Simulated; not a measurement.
**Run, MgTiO3**

input.yaml

```yaml
crystal:
  lattice:
    - [5.129128, 0.0, 0.0]
    - [-2.564564, 4.441957, 0.0]
    - [-2.564564, 1.480652, 4.701215]
  atoms:
    - { symbol: Mg, position: [0.3557, 0.6443, 0.0671] }
    - { symbol: Mg, position: [0.6443, 0.3557, 0.9329] }
    - { symbol: Ti, position: [0.1451, 0.8549, 0.4353] }
    - { symbol: Ti, position: [0.8549, 0.1451, 0.5647] }
    - { symbol: O, position: [0.56226, 0.77511, 0.73905] }
    - { symbol: O, position: [0.22489, 0.0481, 0.73905] }
    - { symbol: O, position: [0.9519, 0.43774, 0.73905] }
    - { symbol: O, position: [0.43774, 0.22489, 0.26095] }
    - { symbol: O, position: [0.77511, 0.9519, 0.26095] }
    - { symbol: O, position: [0.0481, 0.56226, 0.26095] }
  symmetry: { tolerance: 0.0003 }
kpoints:
  mp_grid: { grid: [6, 6, 6], shift: [0, 0, 0] }
  band_path:
    path:
      - [0.0, 0.0, 0.0]
      - [0.0, 0.0, -0.5]
      - [-0.26720394, -0.26720394, -0.5]
      - [-0.26720394, -0.46559212, -0.23279606]
      - [-0.5, 0.0, 0.0]
      - [0.0, 0.0, 0.0]
      - [-0.36639803, -0.36639803, 0.0]
      - [-0.26720394, -0.36639803, -0.36639803]
      - [0.0, -0.5, -0.5]
      - [0.0, 0.0, 0.0]
    npoints: 6
magnetization:
  spin_polarized: false
scf:
  occupations: { method: gaussian, width: 0.0695 }
  lower_state_search: "off"
  max_iter: 200
hamiltonian:
  pseudopotentials: { kind: paw }
  xc: r2scan
  hubbard:
    projectors: all-electron-ortho-atomic
    sites:
      - { species: Ti, l: d, u_eff: 6.86 }
      - { species: O, l: p, u_eff: 0.0 }
    v: [{ species: [Ti, O], l: [d, p], v: 1.47, r_cut: 2.274 }]
basis:
  ecutwfc: 500
  fft_grid_basis: typed
output:
  forces: true
  stress: true
  eigenvalues: true
  bader: true
  populations: true
  elf: true
  write_potential: true
  volumetric_format: npy
  dos:
    e_range: [-12, 8]
    de: 0.05
    projected: { site_lists: { Mg: [Mg], O: [O], Ti: [Ti] } }
checkpoint:
  read: saved_state
```

The run starts from an earlier solution of this cell. 

Excerpt of what it printed:

```
SCF iter   1: F=-12282.6109 eV  Δρ=6.27e-3  dr2=3.50e-3  dr2_τ=1.28e-2
SCF iter   2: F=-12282.6146 eV  Δρ=3.35e-3  dr2=9.80e-4  dr2_τ=1.92e-3
SCF iter   3: F=-12282.6149 eV  Δρ=1.43e-3  dr2=1.67e-4  dr2_τ=3.53e-4
SCF iter   4: F=-12282.6150 eV  Δρ=8.46e-5  dr2=4.21e-6  dr2_τ=1.23e-6
SCF iter   5: F=-12282.6151 eV  Δρ=3.19e-5  dr2=7.00e-7  dr2_τ=7.24e-8
SCF iter   6: F=-12282.6151 eV  Δρ=9.10e-6  dr2=8.73e-8  dr2_τ=8.45e-9
Free energy (F): -12282.6151 eV
Harris-Foulkes:  -12282.6151 eV  (|F-HF|=3.36e-8)
Internal energy: -12282.6151 eV  (E = F + TS)
E sigma→0 (E₀):  -12282.6151 eV
Fermi energy:    9.7773 eV
--- Forces (eV/Å), atoms counted from 1 ---
  atom   1  Mg     0.0000     0.0000    -0.0497
  atom   2  Mg     0.0000     0.0000     0.0497
  atom   3  Ti     0.0000     0.0000     0.1291
  atom   4  Ti     0.0000     0.0000    -0.1291
  atom   5  O     -0.0913    -0.0777    -0.0034
  atom   6  O      0.1129    -0.0402    -0.0034
  atom   7  O     -0.0217     0.1179    -0.0034
  atom   8  O      0.0913     0.0777     0.0034
  atom   9  O     -0.1129     0.0402     0.0034
  atom  10  O      0.0217    -0.1179     0.0034
--- Stress (GPa, compression-positive) ---
       -5.3154       0.0000       0.0000
        0.0000      -5.3154       0.0000
        0.0000       0.0000      -5.4888
  P = ⅓ Tr σ = -5.3732 GPa (-53.732 kbar)
--- Löwdin populations: 10 sites ---
  site symbol       q [e]
     0     Mg      8.3967
     1     Mg      8.3967
     2     Ti     10.4392
     3     Ti     10.4392
     4      O      6.9822
     5      O      6.9822
     6      O      6.9822
     7      O      6.9822
     8      O      6.9822
     9      O      6.9822
  spilling = 0.0054 (of n_electrons = 80.0000)
```

Absolute energies hang on the potentials; compare differences alone.

Origin: a database entry at a rescaled volume.

Run time: the run behind this (10 atoms in its input) took 2.7 min of wall time on one thread (processor not recorded). The program was a development build.
